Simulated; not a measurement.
How much does the functional matter for the cell of TiSnSb?

The starting cell is an entry of the Crystallography Open Database (2003):

```
Ti Sn Sb
1.0
     0.00000    4.92250    9.57550
     2.74460    0.00000    9.57550
     2.74460    4.92250    0.00000
Ti Sn Sb
4 4 4
Direct
  0.62421 0.62421 0.87579
  0.87579 0.87579 0.62421
  0.62579 0.62579 0.37421
  0.37421 0.37421 0.62579
  0.92020 0.57980 0.92020
  0.57980 0.92020 0.57980
  0.32980 0.67020 0.32980
  0.67020 0.32980 0.67020
  0.17323 0.17323 0.32677
  0.32677 0.32677 0.17323
  0.07677 0.07677 0.92323
  0.92323 0.92323 0.07677
```

Atoms and cell were relaxed at zero pressure with plane-wave PAW DFT (one set of PAW datasets, made under PBE, for all functionals; 420 eV, r2SCAN 500 eV; 5×5×5 Γ-centred mesh, fermi-dirac occupations of width 0.100 eV; no spin polarisation, no spin-orbit coupling, no dispersion correction), keeping the symmetry (Fddd, No. 70).

Which functional gives the smallest cell, and how wide is the spread?

The relaxed conventional cells:

```json
{"functional": "LDA", "a (Å)": "5.392", "b (Å)": "9.588", "c (Å)": "19.133", "volume (Å³/atom)": "20.61", "formation energy (eV/atom)": "-0.418"}
{"functional": "PBEsol", "a (Å)": "5.439", "b (Å)": "9.671", "c (Å)": "19.306", "volume (Å³/atom)": "21.16", "formation energy (eV/atom)": "-0.407"}
{"functional": "PBE", "a (Å)": "5.516", "b (Å)": "9.826", "c (Å)": "19.584", "volume (Å³/atom)": "22.12", "formation energy (eV/atom)": "-0.334"}
{"functional": "r2SCAN", "a (Å)": "5.484", "b (Å)": "9.800", "c (Å)": "19.507", "volume (Å³/atom)": "21.84", "formation energy (eV/atom)": "-0.335"}
{"functional": "the entry", "a (Å)": "5.489", "b (Å)": "9.845", "c (Å)": "19.151", "volume (Å³/atom)": "21.56", "formation energy (eV/atom)": "–"}
```

LDA gives the smallest volume and PBE the largest, 7.3 % more, the usual order, since LDA overbinds and PBE's gradient terms loosen the lattice. Against the entry's volume: LDA -4.4 %, PBEsol -1.9 %, PBE +2.6 %, r2SCAN +1.3 %; r2SCAN comes nearest. The formation energies span 0.08 eV an atom, lowest under LDA.

Caveats: each relaxation keeps the start's symmetry, so a distorted cell may lie lower; computed cells are at 0 K with fixed nuclei, while the entry holds thermal expansion, often some tenths of a per cent in volume and more in soft crystals; formation energies are at zero smearing against the elements' usual phases under the same functional, gases as free molecules, uncorrected.

Run times: 5 timed runs behind this (inputs of 12 atoms) took 33 to 77 s of wall time each (median 39 s), on 4 threads of AMD EPYC 9R45 (Zen 5). Launch command: `dft run input.yaml --threads 4 --pin off --max-ram 10240MiB --backend cpu --events-out ev --progress --plain --runs-dir out`. The hosts were shared, so the times are rough. The program was a development build.
